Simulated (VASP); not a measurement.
# Bi2Te2Se in VASP: work function with PBE

Aim: the work function of Bi2Te2Se with PBE.

Program: VASP 6.6.1. These are calculated values, not measurements. Logs are shortened: lines on timing, memory, paths and dates and some standing lists are left out, and cuts for length are marked.

**1. The cell of the first run**

The cell holds a slab with vacuum, 10 atoms: a = 4.322 Å, b = 4.322 Å, c = 32.809 Å, α = 90.00°, β = 90.00°, γ = 120.00°.

**2. Work function, PBE (the (0 0 1) slab of Bi2Te2Se, cut from the database cell, not relaxed)**

Contents of INCAR:

```
SYSTEM = Bi2Te2Se
  PREC = Accurate
  ENCUT = 520
  EDIFF = 1E-6
  ISMEAR = 0
  SIGMA = 0.05
  LREAL = .False.
  LASPH = .True.
  NELM = 100
  ALGO = Normal
  ISIF = 2
  LWAVE = .False.
  LCHARG = .True.
  LDIPOL = .True.
  IDIPOL = 3
  DIPOL = 0.5 0.5 0.500
  GGA = PE
  LELF = .True.
  LVHAR = .True.
  LVACPOTAV = .True.
```

Contents of KPOINTS:

```
regular mesh
0
Gamma
  7 7 1
  0 0 0
```

Contents of POSCAR:

```
Bi2Te2Se
1.0
    4.3219375235      0.0000000000      0.0000000000
   -2.1609687617      3.7429076889      0.0000000000
    0.0000000000      0.0000000000     32.8094743886
Te Bi Se
4 4 2
Direct
    0.0000000000      0.0000000000      0.2285925069
    0.3333333333      0.6666666667      0.4487698571
    0.6666666667      0.3333333333      0.5512301429
    0.0000000000      0.0000000000      0.7714074931
    0.3333333333      0.6666666667      0.2821667735
    0.0000000000      0.0000000000      0.3951955905
    0.0000000000      0.0000000000      0.6048044095
    0.6666666667      0.3333333333      0.7178332265
    0.6666666667      0.3333333333      0.3386811820
    0.3333333333      0.6666666667      0.6613188180
```

Potentials or basis: VASP PAW PBE potentials, release 64 (Te, Bi_d, Se).

Started as:

```bash
cat potpaw_PBE.64/Te/POTCAR potpaw_PBE.64/Bi_d/POTCAR potpaw_PBE.64/Se/POTCAR > POTCAR
mpirun -np 1 vasp_std > vasp.out
```

OUTCAR:

```text
SYSTEM = Bi2Te2Se
   PREC = Accurate
   ENCUT = 520
   EDIFF = 1E-6
   ISMEAR = 0
   LREAL = .False.
   LASPH = .True.
   NELM = 100
   ISIF = 2
   GGA = PE

 ion  position               nearest neighbor table
   1  0.000  0.000  0.229-   5 3.05   5 3.05   5 3.05
   2  0.333  0.667  0.449-   6 3.05   6 3.05   6 3.05
   3  0.667  0.333  0.551-   7 3.05   7 3.05   7 3.05
   4  0.000  0.000  0.771-   8 3.05   8 3.05   8 3.05
   5  0.333  0.667  0.282-   1 3.05   1 3.05   1 3.05   9 3.11   9 3.11   9 3.11
   6  0.000  0.000  0.395-   2 3.05   2 3.05   2 3.05   9 3.11   9 3.11   9 3.11
   7  0.000  0.000  0.605-   3 3.05   3 3.05   3 3.05  10 3.11  10 3.11  10 3.11
   8  0.667  0.333  0.718-   4 3.05   4 3.05   4 3.05  10 3.11  10 3.11  10 3.11
   9  0.667  0.333  0.339-   6 3.11   5 3.11   5 3.11   6 3.11   6 3.11   5 3.11
  10  0.333  0.667  0.661-   7 3.11   8 3.11   8 3.11   7 3.11   7 3.11   8 3.11

  LATTYP: Found a hexagonal cell.
 ALAT       =     4.3219375235
 C/A-ratio  =     7.5913809976

  Lattice vectors:

 A1 = (   4.3219375235,   0.0000000000,   0.0000000000)
 A2 = (  -2.1609687617,   3.7429076889,   0.0000000000)
 A3 = (   0.0000000000,   0.0000000000,  32.8094743886)

Analysis of symmetry for initial positions (statically):
=====================================================================
 Subroutine PRICEL returns:
 Original cell was already a primitive cell.

 Routine SETGRP: Setting up the symmetry group for a
 hexagonal supercell.

 Subroutine GETGRP returns: Found 12 space group operations
 (whereof 12 operations were pure point group operations)
 out of a pool of 24 trial point group operations.

The static configuration has the point symmetry D_3d.

Analysis of symmetry for dynamics (positions and initial velocities):
=====================================================================
 Subroutine PRICEL returns:
 Original cell was already a primitive cell.

 Routine SETGRP: Setting up the symmetry group for a
 hexagonal supercell.

 Subroutine GETGRP returns: Found 12 space group operations
 (whereof 12 operations were pure point group operations)
 out of a pool of 24 trial point group operations.

The dynamic configuration has the point symmetry D_3d.

 Subroutine INISYM returns: Found 12 space group operations
 (whereof 12 operations are pure point group operations),
 and found     1 'primitive' translations

[... 105 lines left out ...]
   NUPDOWN=      -1.0000    fix difference up-down
   EMIN   =  10.00;   EMAX   =-10.00  energy-range for DOS
   EFERMI =   0.00;   METHOD = LEGACY
   ISMEAR =     0;   SIGMA  =   0.05  broadening in eV -4-tet -1-fermi 0-gaus
   EFERMI_NEDOS =   21; number of points for ismear=-14 and -15
   IALGO  =     38    algorithm
   IMIX   =      4    mixing-type and parameters
     AMIX     =   0.40;   BMIX     =  1.00
     AMIX_MAG =   1.60;   BMIX_MAG =  1.00
  volume/ion in A,a.u.               =      53.07       358.17
  Fermi-wavevector in a.u.,A,eV,Ry     =   0.925841  1.749585 11.662656  0.857181
  Thomas-Fermi vector in A             =   2.051739
   LORBIT       =      0    0 simple, 1 ext, 2 COOP (PROOUT), +10 PAW based schemes
   GGA     = PE    functional components
   LHFCALC =     F    Hartree Fock is set to
   AEXX    =    0.0000 exact exchange contribution
   IVDW    =     0    specifies the selected vdW correction
   LEPSILON=     F    determine dielectric tensor
   LRPA    =     F    only Hartree local field effects (RPA)
 non-spin polarized calculation
 Gauss-broadening in eV      SIGMA  =   0.05
  energy-cutoff  :      520.00
  volume of cell :      530.75
 maximum number of plane-waves:     14312
   NGX = 17   NGY = 17   NGZ =123

 dipolmoment           0.000000      0.000000     -0.000000 electrons x Angstroem

 number of electron      96.0000007 magnetization

 dipolmoment           0.000000      0.000000      0.000000 electrons x Angstroem

 Free energy of the ion-electron system (eV)
  ---------------------------------------------------
  ext. energy  EPLUGINS =         0.00000000
  ---------------------------------------------------
  free energy    TOTEN  =       -38.12693947 eV

  energy without entropy =      -38.12693947  energy(sigma->0) =      -38.12693947

 E-fermi :   1.2896     XC(G=0):  -6.1260

 val. band max:        1.0397630210   @ k =   0.0000   0.0000   0.0000
 cond. band min:       1.7714386527   @ k =   0.0000   0.0000   0.0000
 fundamental gap:      0.7316756317
 Fermi energy:         1.2896136226

 k-point     1 :       0.0000    0.0000    0.0000
  band No.  band energies     occupation
      1     -21.5980      2.00000
      2     -21.5980      2.00000
      3     -21.5980      2.00000
      4     -21.5980      2.00000
      5     -21.5958      2.00000
      6     -21.5958      2.00000
[... 469 lines left out ...]
     56       4.9177      0.00000
     57       5.1449      0.00000

------------------------ aborting loop because EDIFF is reached ----------------------------------------

  FORCE on cell =-STRESS in cart. coord.  units (eV):
  Direction    XX          YY          ZZ          XY          YZ          ZX
  --------------------------------------------------------------------------------------
  -------------------------------------------------------------------------------------
  Total        1.6818078      1.6818078      1.7030388      0.0000000     -0.0000000      0.0000000
  in kB        5.0769170      5.0769170      5.1410075      0.0000000     -0.0000000      0.0000000
  external PRESSURE =       5.0982805 kB  Pullay stress =       0.0000000 kB

 VOLUME and BASIS-vectors are now :
 -----------------------------------------------------------------------------
  energy-cutoff  :      520.00
  volume of cell :      530.75
      direct lattice vectors                 reciprocal lattice vectors
     4.321937523  0.000000000  0.000000000     0.231377708  0.133585982  0.000000000
    -2.160968762  3.742907689  0.000000000     0.000000000  0.267171964  0.000000000
     0.000000000  0.000000000 32.809474389     0.000000000  0.000000000  0.030479001

 POSITION                                       TOTAL-FORCE (eV/Angst)
 -----------------------------------------------------------------------------------
      0.00000      0.00000      7.50000        -0.000000      0.000000     -0.115518
     -0.00000      2.49527     14.72390         0.000000     -0.000000      0.160525
      2.16097      1.24764     18.08557         0.000000      0.000000     -0.160525
      0.00000      0.00000     25.30947         0.000000     -0.000000      0.115518
     -0.00000      2.49527      9.25774         0.000000     -0.000000      0.007937
      0.00000      0.00000     12.96616         0.000000      0.000000     -0.068208
      0.00000      0.00000     19.84331         0.000000      0.000000      0.068208
      2.16097      1.24764     23.55173        -0.000000      0.000000     -0.007937
      2.16097      1.24764     11.11195         0.000000     -0.000000      0.009004
     -0.00000      2.49527     21.69752         0.000000      0.000000     -0.009004
 -----------------------------------------------------------------------------------
    total drift:                               -0.000000      0.000000      0.000000

  FREE ENERGIE OF THE ION-ELECTRON SYSTEM (eV)
  ---------------------------------------------------
  free  energy   TOTEN  =       -38.1269394688 eV

  energy  without entropy=      -38.1269394688  energy(sigma->0) =      -38.12693947

 vacuum level on the upper side and lower side of the slab         6.437         6.437
```

Run time: 7.2 min. Hardware: 1 thread of Intel Xeon Platinum 8488C (Sapphire Rapids), shared host; peak memory 0.65 GiB.

What came out:

```yaml
Free_energy: -38.1269 eV
Largest_force: 0.161 eV/Å
Band_gap_on_the_k_mesh: 0.73 eV, direct
Ionisation_potential_of_the_upper_face: 5.40 eV
```

Forces on the atoms (eV/Å):
```
Te   0.000  0.000 -0.116
Te   0.000  0.000  0.161
Te   0.000  0.000 -0.161
Te   0.000  0.000  0.116
Bi   0.000  0.000  0.008
Bi   0.000  0.000 -0.068
Bi   0.000  0.000  0.068
Bi   0.000  0.000 -0.008
Se   0.000  0.000  0.009
Se   0.000  0.000 -0.009
```

Levels at points of the mesh, in eV from the valence-band top:
| k point | band 45 | band 46 | band 47 | band 48 | band 49 | band 50 | band 51 | band 52 |
| --- | --- | --- | --- | --- | --- | --- | --- | --- |
| (0.00, 0.00, 0.00) | -0.46 | -0.41 | -0.41 | 0.00 | 0.73 | 0.93 | 1.66 | 1.66 |

Caveat: spin-orbit coupling is left out, which as a rule narrows the gap of such compounds by several tenths of an eV.
